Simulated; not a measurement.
# ScAl3 as a strained film

These are results of an electronic-structure code, DFT r2SCAN, scalar-relativistic, plane waves, PAW, not measurements. Settings: 500 eV cutoff, 14×14×14 k-mesh, Gaussian smearing of 0.10 eV, no spin polarisation.

The relaxed crystal:

```xyz
4
Lattice="4.0855 0.0000 0.0000 0.0000 4.0855 0.0000 0.0000 0.0000 4.0855" Properties=species:S:1:pos:R:3 pbc="T T T"
Sc    0.0000    0.0000    0.0000
Al    2.0428    0.0000    2.0428
Al    0.0000    2.0428    2.0428
Al    2.0428    2.0428    0.0000
```

The a-b plane is strained alike in both directions, as on a substrate, while c and the atoms relax within the symmetry that the strain leaves. Stress is positive in compression; energies are free energies at the smearing used, per atom. In a metal the modulus and the response of c depend on the k mesh and the smearing, and in simple metals such as Al they can be off by tens of per cent.

```tsv
strain (%)	c (Å)	σ in plane (GPa)	ΔE (meV/atom)
-6.0	4.1902	17.76	101.85
-4.0	4.1529	10.88	43.13
-2.0	4.1192	4.99	10.31
+0.0	4.0855	0.05	0.00
+2.0	4.0530	-4.06	8.93
+4.0	4.0150	-7.28	33.76
+6.0	3.9721	-9.76	71.23
```

Task: Get the biaxial modulus twice, from the stresses and from the energies of the innermost pair.

Result: From stress: M = −Δσ/Δε = (4.99 − (-4.06)) / 0.040 = 226 GPa. Two in-plane directions each store σε/2, so the energy density is Mε²: M = (mean ΔE)/(V ε²) = 9.62 meV / (17.049 Å³ × 0.020²) × 0.16022 GPa Å³/meV = 226 GPa. The two agree.

Task: How well does Mε², with M from the stresses, predict the outermost points?

Result: 86.7 meV predicted against 101.9 computed at -6.0 %; 86.7 meV predicted against 71.2 computed at +6.0 %. Compression costs more than stretching, the usual sign of bonds that stiffen as they shorten.

Task: How does c respond, and up to what thickness can a film with 1 % or 2 % misfit stay coherent on a thick substrate?

Result: c answers with ε_c = −0.40 ε. In an isotropic solid that ratio is 2ν/(1 − ν), so ν = r/(2 + r) = 0.17. A film of thickness h stores Mε²h per area, 22.6 mJ/m² per nm at 1 %. The Matthews–Blakeslee balance for pure edge misfit dislocations, h = b/(8πf(1 + ν)) × (ln(h/b) + 1), with b taken as the in-plane vector a = 4.09 Å, solved by iteration, gives 4.8 nm at f = 1 % and 1.7 nm at 2 %. This is an isotropic estimate in which the moduli cancel; the real Burgers vector, glide system, anisotropy and slow kinetics can shift it by a factor of a few, mostly upward.

Wall time of the runs with 4 atoms in the input, where recorded: r2SCAN single point, 24 s on one thread of AMD EPYC 7R43 (Zen 3); r2SCAN cell relaxation (6 runs), 4.2 to 5.1 min each on one thread of Intel Xeon at 2.5 GHz (Skylake/Cascade Lake). Launch command: `dft run input.yaml --threads 1 --pin off --max-ram 2560MiB --backend cpu --events-out ev --progress --plain --runs-dir out`. This isn't a like-for-like benchmark. The hosts were shared with other jobs. The program was a development build.
